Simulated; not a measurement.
# Mixing Gd and Y in the structure of GdAl2Ge2

Computed with a plane-wave PAW code (scalar-relativistic, PAW set soft_2): PBEsol, collinear spin where a start has a moment, 420 eV cutoff, k-mesh 4×4×4.

End member GdAl2Ge2, relaxed:

```cif
data_structure
_symmetry_space_group_name_H-M 'P-3m1'
_symmetry_Int_Tables_number 164
_cell_length_a 4.2350
_cell_length_b 4.2350
_cell_length_c 6.6267
_cell_angle_alpha 90.000
_cell_angle_beta 90.000
_cell_angle_gamma 120.000
_cell_volume 102.93
loop_
_atom_site_label
_atom_site_type_symbol
_atom_site_symmetry_multiplicity
_atom_site_Wyckoff_symbol
_atom_site_fract_x
_atom_site_fract_y
_atom_site_fract_z
_atom_site_occupancy
Al1 Al 2 d 0.66667 0.33333 0.85610 1
Gd1 Gd 1 b 0.00000 0.00000 0.50000 1
Ge1 Ge 2 d 0.66667 0.33333 0.24321 1
```

The end members, relaxed in this structure: Gd: 20.58 Å³ an atom; Y: 20.34 Å³ an atom. The 4 Gd sites of a small cell are then shared in one or more ways, and cell and atoms relax.

```json
{"sites taken": "3 Gd, 1 Y", "mixing energy (meV a mixed site)": "0.0", "volume (Å³ an atom)": "20.51", "volume over the mean of the ends (%)": "0.0", "moment (μB)": "21.1"}
{"sites taken": "1 Gd, 3 Y", "mixing energy (meV a mixed site)": "0.2", "volume (Å³ an atom)": "20.38", "volume over the mean of the ends (%)": "-0.1", "moment (μB)": "7.0"}
```

Mixing costs or gains less than 20 meV a site, which is within the noise of k mesh and relaxation, so the sign isn't settled. Ideal mixing entropy is worth up to 18 meV a site at 300 K and 60 meV at 1000 K, so the crystal should mix when hot.

One relaxed mixed cell (Gd3YAl8Ge8):

```
mixed
1.0
    -0.0166   -4.2417    6.6119
     0.0153   -4.2419   -6.6120
     7.3137    4.2429    0.0110
Al Gd Y Ge
8 3 1 8
Direct
  0.5950 0.7391 0.3339
  0.5942 0.7383 0.8332
  0.0941 0.2381 0.3336
  0.0929 0.2394 0.8329
  0.4054 0.2623 0.6675
  0.4064 0.2611 0.1685
  0.9045 0.7616 0.6676
  0.9052 0.7614 0.1676
  0.7496 0.2503 0.0007
  0.7497 0.2500 0.5005
  0.2498 0.7502 0.0006
  0.2497 0.7502 0.5006
  0.2879 0.0440 0.3344
  0.2868 0.0456 0.8329
  0.7896 0.5458 0.3346
  0.7882 0.5449 0.8337
  0.7099 0.9550 0.6671
  0.7113 0.9550 0.1672
  0.2114 0.4562 0.6668
  0.2126 0.4551 0.1684
```

Caveats: Gd without a U keeps its half-filled shell, but its 4f levels lie too near the Fermi level; open f or d shells may hold a state above the lowest; a small cell repeats its arrangement periodically, so this isn't a truly random crystal; the end members kept the symmetry of the structure while the mixed cells were free to distort, which can lower these; an end member made by putting another element on the site need not exist, and other phases weren't compared.

Wall-clock times, where recorded: PBEsol single point (2 runs, 20 atoms), 9.6 to 75 s each; PBEsol cell relaxation (4 runs, 5 to 20 atoms), 13 s to 9.1 min each. They ran on 8 threads of Arm Neoverse V1. Launch command: `dft run input.yaml --threads 8 --pin off --max-ram 14336MiB --backend cpu --events-out ev --progress --plain --runs-dir out`. Each time covers all that its run computed. The hosts were shared, so the times are rough. The program was a development build.
